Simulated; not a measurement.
## What DFT gives for Cs₃Sb (Fm-3m)

The conventional cell has a = 9.030 Å, b = 9.030 Å, c = 9.030 Å, α = 90.00°, β = 90.00°, γ = 90.00°. Around Cs (atom 1) lie 4 Cs at 3.91 Å and 4 Sb at 3.91 Å. Around Cs (atom 3) lie 8 Cs at 3.91 Å. Around Sb (atom 4) lie 8 Cs at 3.91 Å.

The structure is one entry of a database and needn't be the stable phase. The program runs use the cell relaxed by PAW under their functional.

(1) What are its gap and electron mass? (PBEsol, all-electron LAPW, scalar-relativistic; a = 9.030 Å; k mesh 4×4×4, fixed occupations, basis error target 1 meV/atom)

(2) How stiff is it? (PBEsol, all-electron LAPW, scalar-relativistic; a = 9.030 Å; k mesh 4×4×4, strains of ±0.008, fixed occupations, basis error target 1 meV/atom)

(3) How does it vibrate? (PBEsol, all-electron LAPW, scalar-relativistic; a = 9.030 Å; k mesh 4×4×4, fixed occupations, basis error target 1 meV/atom; q mesh 1×1×1)

(4) How does it screen a field? (PBEsol, PAW on the program's default frozen-core files (fitted under PBE), scalar-relativistic; a = 9.030 Å; k mesh 4×4×4, fixed occupations, cutoff 420 eV)

(5) How much do local fields and the kernel change ε∞?

## Answers

(1) Kohn-Sham band edges (the gap between refined extrema, the direct gap on the fine mesh): gap = 0.85 eV, least direct gap = 1.11 eV, electron conductivity mass = 0.159 mₑ, ε∞ without local fields (PAW) = 9.37.

(2) Elastic moduli (Hill averages, relaxed ions; θ_D from sound speeds over directions): B = 11.8 GPa, G = 5.4 GPa, C11 = 13.9 GPa, C44 = 11.6 GPa, ν = 0.301, θ_D = 92.6 K.

(3) Harmonic phonons by finite displacements (no LO-TO term; negative means unstable): highest mode = 72.9 cm⁻¹, lowest optical at Γ = 39.2 cm⁻¹.

(4) Dielectric response and Born charges by linear response (direction means): ε∞ = 8.11, largest |Z*| = 3.22 e, ε₀ = 22.5.

(5) From 9.37 (independent particles) to 8.11 (linear response), -13 %. The two sums use different k meshes, so a part of a few per cent can be the mesh's.

Keep in mind: no spin-orbit coupling on heavy atoms (band edges); semilocal gaps are low, and light masses and ε∞ follow the gap (band edges); zone-boundary modes aren't tested (phonons, field response); frozen-core PAW files fitted under PBE, their cores solved anew for the functional of the run (field response); field response not resolved by the mesh (field response); semilocal gaps are low, so ε∞ comes out large.

Timing: 6 of the runs behind this needed 20 s to 2.4 min of wall time each (median 64 s), on 1 to 2 threads of various AMD EPYC, Arm Neoverse and Intel Xeon processors. Of these: PBEsol elastic-constant run (4 atoms), 29 s on 2 threads; PBEsol band structure (2 runs, 4 atoms), 57 to 77 s each on 2 threads; PBEsol phonon run (2 runs), 70 s to 2.4 min each on one thread. Launch command of the longest: `dft run input.yaml --threads 1 --pin off --max-ram 3072MiB --backend cpu --events-out ev --progress --plain --runs-dir out`. The times give a sense of scale, and aren't a controlled comparison. The hosts were shared with other jobs. The program was a development build.
